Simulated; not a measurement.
ZrSe2:

```
Zr Se
1.0
     3.79800    0.00000    0.00000
    -1.89900    3.28916    0.00000
     0.00000    0.00000    6.19200
Zr Se
1 2
Direct
  0.00000 0.00000 0.00000
  0.66667 0.33333 0.75000
  0.33333 0.66667 0.25000
```

| Quantity | Value |
| --- | --- |
| Program | unnamed code |
| Task | relaxation of cell and atoms |
| Functional | RPBE |
| Potentials or basis | built-in PAW |
| Cutoff | 420 eV (not typed: the program's choice for these potentials) |
| k mesh | 8 × 8 × 5 |
| Occupations | fermi-dirac, width 0.05 eV |
| Spin | no spin polarisation |

At the start: volume 25.78 Å³/atom.

Task: Where does the relaxation end?

Result: It ends after 14 steps and the volume is 34.49 Å³/atom (+33.8 %); space group P-3m1 (No. 164, to 0.05 Å).

Step by step:
```
step  energy change (eV)  largest force (eV/Å)  volume (Å³)
   1              0.0000                0.3545        77.35
   2             -0.0376                0.6122        84.60
   3             -0.0933                0.1917        90.04
   4             -0.1223                0.0996        89.24
   5             -0.1331                0.0428        91.23
   6             -0.1364                0.0243        93.96
   7             -0.1365                0.0011        94.19
   8             -0.1453                0.0006        94.19
   9             -0.1493                0.0030        96.36
  10             -0.1529                0.0322       100.16
  11             -0.1534                0.0071       101.18
  12             -0.1535                0.0135       103.51
  13             -0.1536                0.0004       103.48
  14             -0.1546                0.0002       103.48
```

Final structure:
```
Zr Se
1.0
     3.83968    0.00000    0.00000
    -1.91984    3.32526    0.00000
     0.00000    0.00000    8.10448
Zr Se
1 2
Direct
  0.00000 0.00000 0.00000
  0.66667 0.33333 0.80472
  0.33333 0.66667 0.19528
```

Caveat: the volume moved by over 15 %; the plane-wave basis is chosen anew once the cell has moved, so the energies of steps on either side of that aren't comparable; this functional lacks dispersion, which binds the layers, so the pressure and a relaxed spacing across them are unreliable, and here the layers came unbound; the volume moved by +34 % from the deposited cell, more than functionals usually miss; the PAW data sets come from PBE, with cores solved anew for the run's functional, which leaves a small shift of forces and pressure.

Run time: the RPBE cell relaxation behind this (3 atoms in its input) needed 35 s of wall time on 2 threads of Intel Xeon at 2.6 GHz (Ice Lake), with a peak memory of 0.52 GiB. Command: `dft run input.yaml --threads 2 --pin off --max-ram 5120MiB --backend cpu --events-out ev --progress --plain --runs-dir out`. The host was shared, so the time is rough. The program was a development build.
